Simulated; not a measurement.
# HgSe (F-43m): a series of runs, part 2 of 2

### 4 Phonons, LDA

input.yaml reads:

```yaml
crystal:
  lattice:
    - [0.0, 3.039, 3.039]
    - [3.039, 0.0, 3.039]
    - [3.039, 3.039, 0.0]
  atoms:
    - { symbol: Hg, position: [0.0, 0.0, 0.0] }
    - { symbol: Se, position: [0.75, 0.75, 0.75] }
hamiltonian:
  xc: lda
  pseudopotentials: { kind: paw }
kpoints:
  mp_grid: { grid: [6, 6, 6] }
scf:
  occupations: { method: fermi_dirac, width: 0.05 }
phonons:
  method: dfpt
  qmesh: [2, 2, 2]
  temperatures: { t_max: 1000, t_step: 100 }
  qpath:
    path:
      - [[0.0, 0.0, 0.0], [0.5, 0.0, 0.5], [0.5, 0.25, 0.75], [0.375, 0.375, 0.75], [0.0, 0.0, 0.0], [0.5, 0.5, 0.5], [0.625, 0.25, 0.625], [0.5, 0.25, 0.75], [0.5, 0.5, 0.5], [0.375, 0.375, 0.75]]
      - [[0.625, 0.25, 0.625], [0.5, 0.0, 0.5]]
    npoints: 8
```

Potentials or basis: built-in PAW.

Started as:

```sh
$ dft run input.yaml --threads 2 --pin off --max-ram 5632MiB --backend cpu --events-out ev --progress --plain --runs-dir out
```

Output:

```text
Warning: phonons: the dynamical matrix that this run interpolates holds no multipole term above the dipole-dipole one, and a site of this crystal is no centre of inversion, so its interpolated transverse optical and acoustic branches and sound speeds can stay off near Gamma, and the density of states and the thermodynamics with them. What a run solves at a wave vector of phonons.qpoints, Gamma apart, where the deck admits one, is free of this, and under fd what a larger phonons.supercell samples
Warning: RAYON_NUM_THREADS=2 ignored (pool sized by the plan → 2); use --threads N
Engine: dft, x86_64-unknown-linux-gnu
Pseudopotentials: kind: paw
Pseudopotential: Hg, paw, valence charge 20, recommended cutoff 420 eV (normal), Hg.paw
Pseudopotential: Se, paw, valence charge 16, recommended cutoff 420 eV (normal), Se.paw
Functional definition: SPW92
  exchange = slater_x
  correlation = pw_c
Crystal: 2 atoms, lattice volume = 56.133 Å³
Basis set: ecut = 420 eV, 1067 PW (Γ), exchange–correlation on 60×60×60 points (8 copies of the dense FFT grid, shifted against one another)
Bands: 22, of which v1, the nominal top of the filled ones, is band 18 counted from 1 (17 counted from 0)
Symmetry: 24 space group operations
k-points: 16 of 216 (time reversal used)
Non-local potential: Hg, projectors of the file, l = 0: 3, l = 1: 2, l = 2: 2, l = 3: 1
Non-local potential: Se, projectors of the file, l = 0: 2, l = 1: 2, l = 2: 3, l = 3: 1
PAW form: soft (Blöchl's): semilocal exchange-correlation on the pseudo side does not see the compensation charge
PAW frozen core: Hg, regenerated for the run's functional, and the local potential with it (the file was generated under x = pbe(κ = 0.804, μ = 0.2195149727645171), c = pbe(β = 0.06672455060314922))
PAW frozen core: Se, regenerated for the run's functional, and the local potential with it (the file was generated under x = pbe(κ = 0.804, μ = 0.2195149727645171), c = pbe(β = 0.06672455060314922))
PAW one-centre angular grid: Hg, 590 points (default); XC on 64 Gauss nodes
PAW one-centre angular grid: Se, 590 points (default); XC on 64 Gauss nodes
Initial density: superposition of atomic densities (neutral atoms: chi_scale 0, normalization atom), corrected by the library's trained network
Initial wavefunctions: pseudopotential atomic-orbital guess
Functional: x = slater, c = lda
SCF iter   1: F=—  HF=-18906.052574 eV  |F-HF|=—  |Δ(HF+E_count)|=         —  Δρ=4.84e-3  dr2=1.10e-2  ethr=1.77e-3  ⟨swp⟩=6.0  Hψ=1509  notcnv=0
preconditioner: auto → none  [insulator: Δε(μ)=0.678 eV  Ē_g=11.171 eV  σ=0.050 eV  W_gap=0.68  n_scr=14 (ndim 8)  ℏωp=21.0 eV  f_vac=0.193  D(μ)=0.13/eV (n_scr^D=0)  ε∞_Penn≈4.5]
SCF iter   2: F=—  HF=-18906.050309 eV  |F-HF|=—  |Δ(HF+E_count)|=   2.27e-3  Δρ=2.23e-3  dr2=1.08e-3  ethr=3.04e-5  ⟨swp⟩=2.0  Hψ=675  notcnv=0
SCF iter   3: F=—  HF=-18906.050183 eV  |F-HF|=—  |Δ(HF+E_count)|=   1.26e-4  Δρ=7.98e-4  dr2=1.60e-4  ethr=3.00e-6  ⟨swp⟩=1.5  Hψ=453  notcnv=0
SCF iter   4: F=—  HF=-18906.050165 eV  |F-HF|=—  |Δ(HF+E_count)|=   1.81e-5  Δρ=5.61e-5  dr2=2.04e-6  ethr=4.44e-7  ⟨swp⟩=1.4  Hψ=399  notcnv=0
SCF iter   5: F=—  HF=-18906.050163 eV  |F-HF|=—  |Δ(HF+E_count)|=   1.76e-6  Δρ=2.15e-5  dr2=3.13e-7  ethr=5.66e-9  ⟨swp⟩=2.1  Hψ=581  notcnv=0
SCF iter   6: F=—  HF=-18906.050163 eV  |F-HF|=—  |Δ(HF+E_count)|=   7.31e-8  Δρ=6.45e-6  dr2=1.33e-8  ethr=8.69e-10  ⟨swp⟩=2.0  Hψ=480  notcnv=0
SCF iter   7: F=—  HF=-18906.050163 eV  |F-HF|=—  |Δ(HF+E_count)|=   3.38e-9  Δρ=7.35e-7  dr2=1.90e-10  ethr=3.69e-11  ⟨swp⟩=1.7  Hψ=363  notcnv=0
SCF iter   8: F=-18906.050163 eV  HF=-18906.050163 eV  |F-HF|=0.00e0  |Δ(HF+E_count)|=  1.02e-10  Δρ=7.66e-8  dr2=1.48e-12  ethr=1.00e-12  ⟨swp⟩=5.9  Hψ=1595  notcnv=0
SCF 1 converged in 8 iterations: F = -18906.050163 eV  dr2 = 1.48e-12
Initial density: read from a saved state, or passed on in memory by an earlier SCF of this step, an earlier step, the calling program or the single point that the run made first
[... 18 lines left out ...]
NSCF: frozen V_eff on 16 k-points
NSCF: frozen V_eff on 30 k-points
DFPT response loops at q = (0, 0, 0) (fractional): preconditioner auto → none (partly filled bands, converged f_vac=0.184); β = 0.50; Broyden in place of MSR1
NSCF: frozen V_eff on 136 k-points
DFPT response loops at q = (0, 0, -0.5) (fractional): mixed as the last ones told, above
NSCF: frozen V_eff on 92 k-points
DFPT response loops at q = (0, -0.5, -0.5) (fractional): mixed as the last ones told, above
SCF converged after 8 iterations
Free energy (F): -18906.050163 eV
Harris-Foulkes:  -18906.050163 eV  (|F-HF|=0.00e0)
Internal energy: -18906.049174 eV  (E = F + TS)
E sigma→0 (E₀):  -18906.049669 eV
Entropy (-TS):   -0.000988 eV (-0.494 meV/atom)
Fermi energy:    8.607064 eV
--- Per-component energies (eV) ---
  E_band       = -884.575165
  E_kinetic    = 722.695955
  E_local      = -5791.388245  (includes V_loc(G=0)·N_el)
  E_nonlocal   = -507.985850
  E_hartree    = 2642.772294
  E_xc         = -322.040886
  E_vxc        = -359.853599  (∫ρ·V_xc dr)
  E_paw        = -11482.129879  (= ΣΔE_a)
  E_vpaw       = -233.588305  (= ΣTr[D̂ρ^β])
  E_aug_tail   = 0.000250  (compensation charges beyond the density's cutoff)
  E_ewald      = -4170.766268
  E_core_change = 2.793455  (= ΣΔE_core)
  E_smearing   = -0.000988  (= −TS)
  E_closure    = 0.000000  (closes the sum)
  Σ components = -18906.050163   (vs F -18906.050163, Δ=0.00e0)
--- Band table (eV; the first three rows and the last of 16) ---
  k-point 0: bands = ["-106.1054", "-54.4187", "-54.4187", "-54.4187", "-39.1454", "-39.1454", "-39.1454", "-39.1418", "-39.1418", "-4.9806", "1.3811", "1.3811", "1.3811", "2.1330", "2.1330", "7.4113", "8.5698", "8.5698", "8.5698", "13.9592", "13.9592", "13.9592"]
  k-point 1: bands = ["-106.1054", "-54.4188", "-54.4187", "-54.4187", "-39.1454", "-39.1454", "-39.1454", "-39.1418", "-39.1418", "-4.8643", "1.4327", "1.4330", "1.4330", "2.1300", "2.1300", "6.1624", "8.2988", "8.2988", "9.2735", "13.5137", "14.3138", "14.3138"]
  k-point 2: bands = ["-106.1054", "-54.4190", "-54.4187", "-54.4187", "-39.1455", "-39.1454", "-39.1454", "-39.1417", "-39.1417", "-4.6207", "1.5212", "1.5212", "1.7561", "2.1515", "2.1515", "4.3055", "7.8105", "7.8105", "9.5437", "14.3733", "14.7013", "14.7013"]
  k-point 15: bands = ["-106.1054", "-54.4191", "-54.4189", "-54.4189", "-39.1456", "-39.1454", "-39.1454", "-39.1417", "-39.1417", "-4.3298", "1.6335", "1.8039", "1.9545", "2.1678", "2.6860", "3.2491", "5.8807", "6.1366", "11.8702", "12.6134", "15.6565", "16.0846"]
--- Phonons (Γ-DFPT): 2 representative perturbations + reference (Σ response iterations 6) ---
  ASR residual: 3.341e-5 → 0.000e0 eV/Å²; symmetrization residual: 4.996e-6 eV/Å²
  ASR residual per site (eV/Å²): 2.16e-5 3.34e-5
  Γ frequencies (cm⁻¹): 0.00 0.00 0.00 130.12 130.12 130.12
--- Phonons (arbitrary-q DFPT): 3 irreducible q on the 2×2×2 mesh ---
  q = [0.0000, 0.0000, 0.0000] (star 1, of the zone-centre solve; hermiticity 2.83e-6, symmetrization 5.88e-12): -0.00 0.00 0.00 130.12 130.12 130.12
  q = [0.0000, 0.0000, -0.5000] (star 4, 2 solved perturbations on 68 of 216 k-point pairs; hermiticity 8.98e-7, symmetrization 3.00e-12): 21.90 21.90 87.61 151.81 151.81 181.41
  q = [0.0000, -0.5000, -0.5000] (star 3, 4 solved perturbations in 152 linear systems a pass and spin channel, the states on 46 of 216 k-point pairs; hermiticity 4.93e-7, symmetrization 3.61e-13): 19.40 19.40 98.34 171.14 171.37 171.37
  sum rule: each row above includes the acoustic sum rule's correction from the zone centre's row sums; it moved no ω² by more than (0.34 cm⁻¹)²
  mesh force constants: q→R imaginary residual 4.73e-17; ASR residual 3.341e-5 → 0.000e0 eV/Å²; symmetrization residual 1.998e-15 eV/Å²
  interpolated dispersion: 82 rows × 6 modes
  density of states and harmonic sums: on the 18×18×18 q-mesh, interpolated from the force constants of a 2×2×2 supercell (no non-analytic term)
  largest difference from the sums on the solved wave vectors: F 6.27e-2 eV, S 9.50e-5 and C_V 3.23e-5 eV/K
  zero-point energy: 0.038624 eV/cell   skipped modes (ω ≤ 0): 3   left out of the sums: 8.57e-5 of the cell's modes: C_V's classical limit lies that fraction below 3 k_B per atom; for a crystal, a wire or a layer, F and S can be off by more, and a phonons.interpolated_qmesh denser along its periods is the remedy for the sampling
```

It took 55 s on 2 threads of Intel Xeon at 2.50GHz (Skylake/Cascade Lake), shared host; peak memory 0.55 GiB.

What came out:

| Property | Result |
| --- | --- |
| Free energy | -18906.0502 eV |
| Band gap on the k mesh | none (metal or under the smearing width) |
| Highest phonon frequency | 181 cm⁻¹ |

Phonon frequencies in cm⁻¹ (negative: imaginary):
```csv
q point,frequencies
"(0.000, 0.000, 0.000)",0 0 0 130 130 130
"(0.000, 0.000, -0.500)",22 22 88 152 152 181
"(0.000, -0.500, -0.500)",19 19 98 171 171 171
```

Caveat: the q mesh is small, so phonon branches between its points and thermal values are rough; the PAW data sets come from PBE, with cores solved anew for the run's functional, which leaves a small shift of forces and pressure.

### 5 Elastic constants, LDA

input.yaml reads:

```yaml
crystal:
  lattice:
    - [0.0, 3.039, 3.039]
    - [3.039, 0.0, 3.039]
    - [3.039, 3.039, 0.0]
  atoms:
    - { symbol: Hg, position: [0.0, 0.0, 0.0] }
    - { symbol: Se, position: [0.75, 0.75, 0.75] }
hamiltonian:
  xc: lda
  pseudopotentials: { kind: paw }
kpoints:
  mp_grid: { grid: [6, 6, 6] }
scf:
  occupations: { method: fermi_dirac, width: 0.05 }
output:
  forces: true
  stress: true
elastic:
  mode: relaxed_ion
  stencil: two_point
```

Started as:

```sh
$ dft run input.yaml --threads 2 --pin off --max-ram 5632MiB --backend cpu --events-out ev --progress --plain --runs-dir out
```

It took 31 s on 2 threads of Intel Xeon at 2.50GHz (Skylake/Cascade Lake), shared host; peak memory 0.42 GiB.

Results (log left out):

- Free energy: -18906.0502 eV
- Pressure: -0.4 GPa
- Band gap on the k mesh: none (metal or under the smearing width)
- Elastic constants C11, C12, C44: 66, 51, 23 GPa
- Voigt bulk modulus: 56 GPa

Levels at points of the mesh, in eV from the Fermi level:
```
             k point  band 16  band 17  band 18  band 19  band 20  band 21
  (0.00, 0.00, 0.00)    -1.20    -0.04    -0.04    -0.04     5.35     5.35
 (0.00, 0.00, -0.50)    -5.65    -1.02    -1.02     0.91     6.12     6.12
(0.00, -0.50, -0.50)    -5.20    -2.37    -2.37     2.64     2.76     8.17
```

Elastic tensor in Voigt notation (GPa, in the Cartesian axes of the cell as first typed):
```
66 51 51  0  0  0
51 66 51  0  0  0
51 51 66  0  0  0
 0  0  0 23  0  0
 0  0  0  0 23  0
 0  0  0  0  0 23
```

Caveat: elastic constants of metals need much finer meshes, so these are rough; the PAW data sets come from PBE, with cores solved anew for the run's functional, which leaves a small shift of forces and pressure.

### 6 The runs side by side

```csv
task,level,k mesh,points for each segment of the path,atoms under strain,q mesh,gap on the mesh (eV),pressure (GPa)
band structure,LDA,8 × 8 × 8,14,-,-,none,-0.4
elastic constants,PBE,6 × 6 × 6,-,relaxed,-,none,4.8
phonons,LDA,6 × 6 × 6,8,-,2 × 2 × 2,none,-
elastic constants,LDA,6 × 6 × 6,-,relaxed,-,none,-0.4
```

Alike in all rows: potentials or basis built-in PAW; no spin polarisation; cell as given; cutoff (eV) 420; smearing fermi-dirac 0.05 eV.

Every run on the cell as given and a fine mesh finds a metal. The pressure there spans -0.4 GPa (LDA) to 4.8 GPa (PBE); a positive pressure means that this level wants a larger cell, a negative one a smaller.

Caveats: the PAW data sets come from PBE, with cores solved anew for the run's functional, which leaves a small shift of forces and pressure (some runs); elastic constants of metals need much finer meshes, so these are rough (some runs); spin-orbit coupling is left out, which moves the levels of the heavy elements (some runs); the cell is more than 3 GPa from zero pressure, which shifts response properties (some runs).

Total energies depend on the potentials used, so only differences within one code and one set of settings carry meaning.
